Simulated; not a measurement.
The system is MnPt.

```xyz
2
Lattice="2.8300 0.0000 0.0000 0.0000 2.8300 0.0000 0.0000 0.0000 3.6600" Properties=species:S:1:pos:R:3 pbc="T T T"
Pt    1.4150    1.4150    1.8300
Mn    0.0000    0.0000    0.0000
```

```yaml
Program: an electronic-structure code
Task: relaxation of cell and atoms
Functional: BLYP
Potentials_or_basis: built-in PAW
Cutoff: "420 eV (not typed: the program's choice for these potentials)"
k_mesh: 9 × 9 × 7
Occupations: fermi-dirac, width 0.05 eV
Spin: collinear spin, ferromagnetic start
Starting_moments: "[0.0, 4.0] μB"
```

At the start: volume 14.66 Å³/atom.

**Question.** How do energy, volume and symmetry change on relaxing?

**Answer.** It ends after 9 steps and the volume is 16.00 Å³/atom (+9.2 %); space group P4/mmm (No. 123, to 0.05 Å); moment 4.47 μB per cell.

The path:
| step | energy change (eV) | largest force (eV/Å) | volume (Å³) |
| --- | --- | --- | --- |
| 1 | 0.0000 | 0.0000 | 29.31 |
| 2 | -0.1118 | 0.0000 | 32.62 |
| 3 | -0.1385 | 0.0000 | 32.18 |
| 4 | -0.1436 | 0.0000 | 31.93 |
| 5 | -0.1444 | 0.0000 | 31.97 |
| 6 | -0.1445 | 0.0000 | 31.97 |
| 7 | -0.1466 | 0.0000 | 31.97 |
| 8 | -0.1466 | 0.0000 | 32.00 |
| 9 | -0.1466 | 0.0000 | 32.00 |

Final structure:
```cif
data_structure
_symmetry_space_group_name_H-M 'P 1'
_symmetry_Int_Tables_number 1
_cell_length_a 3.0236
_cell_length_b 3.0236
_cell_length_c 3.5000
_cell_angle_alpha 90.000
_cell_angle_beta 90.000
_cell_angle_gamma 90.000
_cell_volume 32.00
loop_
_atom_site_label
_atom_site_type_symbol
_atom_site_fract_x
_atom_site_fract_y
_atom_site_fract_z
_atom_site_occupancy
Pt1 Pt 0.50000 0.50000 0.50000 1
Mn1 Mn 0.00000 0.00000 0.00000 1
```

Caveat: the plane-wave basis is chosen anew once the cell has moved, so the energies of steps on either side of that aren't comparable; the PAW data sets come from PBE, with cores solved anew for the run's functional, which leaves a small shift of forces and pressure.

A run of the BLYP cell relaxation behind this (2 atoms in its input) took 53 s of wall time on one thread of Intel Xeon at 2.3 GHz, with a peak memory of 0.44 GiB. Command: `dft run input.yaml --threads 1 --pin off --max-ram 3584MiB --backend cpu --events-out ev --progress --plain --runs-dir out`. The host was shared with other jobs. The program was a development build.
